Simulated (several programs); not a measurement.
## Rb₂PdBr₆ (Fm-3m) from semi-empirical methods to plane-wave DFT

Rb₂PdBr₆ (started from an entry of an open crystallographic database), relaxed with r2SCAN in the unnamed code, was computed with several methods. It is cubic, Fm-3m (No. 225); conventional cell a = 10.485 Å, 32.02 Å³ an atom. Rb is surrounded by 12 Br at 3.71 Å; Pd is surrounded by 6 Br at 2.49 Å; Br is surrounded by 1 Pd at 2.49 Å and 4 Rb at 3.71 Å. The values are computed, spin-unpolarised, and not measurements.

```
Rb Pd Br
1.0
     0.00000    5.24252    5.24252
     5.24252    0.00000    5.24252
     5.24252    5.24252    0.00000
Rb Pd Br
2 1 6
Direct
  0.25000 0.25000 0.25000
  0.75000 0.75000 0.75000
  0.00000 0.00000 0.00000
  0.76252 0.23748 0.23748
  0.23748 0.76252 0.23748
  0.23748 0.76252 0.76252
  0.76252 0.23748 0.76252
  0.23748 0.23748 0.76252
  0.76252 0.76252 0.23748
```

Gaps and times are for a single point on this cell; volume and bulk modulus come from each method's own relaxation or energy curve at fixed shape, which is too stiff where a cell has free coordinates or axes. Times are rough, from shared hosts (Arm Neoverse V2; NVIDIA H100 80GB HBM3), and each method has its own mesh and cell size. A double dagger marks a value from a curve with shape and coordinates held. PM6 (MOPAC), PM7 (MOPAC), GFN1-xTB (tblite), GFN2-xTB (tblite) treat a cluster of cells at its zone centre, which samples few k points: where these miss a band edge, the gap comes out too large for that reason alone. Gaps from k meshes are read at a limited set of points (mesh, symmetry points, PBE's band edges), so each method's own least gap may be somewhat smaller. xTB and the PM methods were fitted mostly to molecules, and can miss a solid's gap by electronvolts. Minimal bases can be far off for gaps. Times of the plane-wave rungs are withheld (a dash), since they come from other jobs, hosts and meshes; the meshes of hybrids and Hartree-Fock don't converge their gaps to the digits shown. GLLB-SC's gap includes the derivative discontinuity. d marks a direct gap, i an indirect one (no mark: not told apart), a dash a value that wasn't computed or didn't pass its checks.

```
                          method              kind  gap (eV)  own volume (Å³/atom)  bulk modulus (GPa)  atoms computed  processor time
               GFN1-xTB (tblite)     tight binding      1.02                     –                   –         cluster               –
               GFN2-xTB (tblite)     tight binding      1.06                31.52‡                 24‡         cluster               –
light PBE (260 eV, its own mesh)  light plane-wave    0.51 i                     –                   –               9             3 s
                     PM7 (MOPAC)    semi-empirical      2.83                32.28‡                 63‡         cluster               –
                     PM6 (MOPAC)    semi-empirical      5.49                     –                   –         cluster               –
                             PBE         semilocal    0.53 i                 33.99                 27‡               9               –
                         PBE+SOC         semilocal    0.46 i                     –                   –               9               –
                  PBE/SZV (CP2K)       small basis    0.05 i                     –                   –               9               –
                          r2SCAN         semilocal    0.71 i                 32.02                 33‡               9               –
                 PBE/DZVP (CP2K)       small basis    0.46 i                33.75‡                 27‡               9               –
                           HSE06            hybrid    1.43 i                     –                   –               9               –
                            PBE0            hybrid    2.12 i                     –                   –               9               –
                  GLLB-SC (GPAW)   model potential      1.27                     –                   –               9               –
```

Against HSE06 (1.43 eV) the nearest gap at the points sampled is that of GLLB-SC (GPAW) (-0.16 eV) and the farthest that of PM6 (MOPAC) (+4.06 eV). HSE06 is only a yardstick of convenience, and nearness to it can be luck.

Volumes against r2SCAN's: PBE +6.2 %.

Only the rows marked +SOC include spin-orbit coupling.
